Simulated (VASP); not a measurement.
A run of VASP 6.6.1 is set up as follows.

The input INCAR:

```
ALGO = Normal
EDIFF = 1E-6
EDIFFG = -0.01
ENCUT = 600
GGA = PE
IBRION = 2
ISIF = 3
ISMEAR = 0
IVDW = 12
KPAR = 4
LASPH = T
LATTICE_CONSTRAINTS = .TRUE. .TRUE. .FALSE.
LCHARG = F
LREAL = F
LWAVE = F
NELM = 80
NSW = 90
PREC = Accurate
SIGMA = 0.03
```

KPOINTS

```
k-points
0
Gamma
  12 12 1
```

Contents of POSCAR:

```
WS2
1.0
    3.1800000000      0.0000000000      0.0000000000
   -1.5900000000      2.7539607800      0.0000000000
    0.0000000000      0.0000000000     33.6250000000
S W
6 3
Direct
    0.3333333300      0.6666666700      0.2676579900
    0.3333333300      0.6666666700      0.3605948000
    0.6666666700      0.3333333300      0.4535316000
    0.6666666700      0.3333333300      0.5464684000
    0.3333333300      0.6666666700      0.6394052000
    0.3333333300      0.6666666700      0.7323420100
    0.6666666700      0.3333333300      0.3141263900
    0.3333333300      0.6666666700      0.5000000000
    0.6666666700      0.3333333300      0.6858736100
```

Potentials or basis: VASP PAW PBE potentials, release 64 (S, W_sv).

The run is started by

```sh
$ cat potpaw_PBE.64/S/POTCAR potpaw_PBE.64/W_sv/POTCAR > POTCAR
$ mpirun -np 4 vasp_std > vasp.out
```

Question: What does it give for the space group after relaxing (to 0.05 Å)?

Answer: P-6m2 (No. 187).

Question: What does it give for the dispersion energy per atom?

Answer: -0.391 eV.

Question: Estimate the relaxed cell.

Answer: a = 3.156 Å, b = 3.156 Å, c = 33.625 Å, α = 90.00°, β = 90.00°, γ = 120.00°.

Final structure:
```yaml
crystal:
  lattice:
    - [3.15604, 0.00000, 0.00000]
    - [-1.57802, 2.73321, 0.00000]
    - [0.00000, 0.00000, 33.62500]
  atoms:
    - { symbol: S, position: [0.33333, 0.66667, 0.27232] }
    - { symbol: S, position: [0.33333, 0.66667, 0.36603] }
    - { symbol: S, position: [0.66667, 0.33333, 0.45318] }
    - { symbol: S, position: [0.66667, 0.33333, 0.54682] }
    - { symbol: S, position: [0.33333, 0.66667, 0.63397] }
    - { symbol: S, position: [0.33333, 0.66667, 0.72768] }
    - { symbol: W, position: [0.66667, 0.33333, 0.31920] }
    - { symbol: W, position: [0.33333, 0.66667, 0.50000] }
    - { symbol: W, position: [0.66667, 0.33333, 0.68080] }
```

Run time: the PBE+D3(BJ) cell relaxation behind this (9 atoms in its input) needed 19 min on 4 MPI ranks of Intel Xeon 6975P-C (Granite Rapids). The host was shared with other jobs.
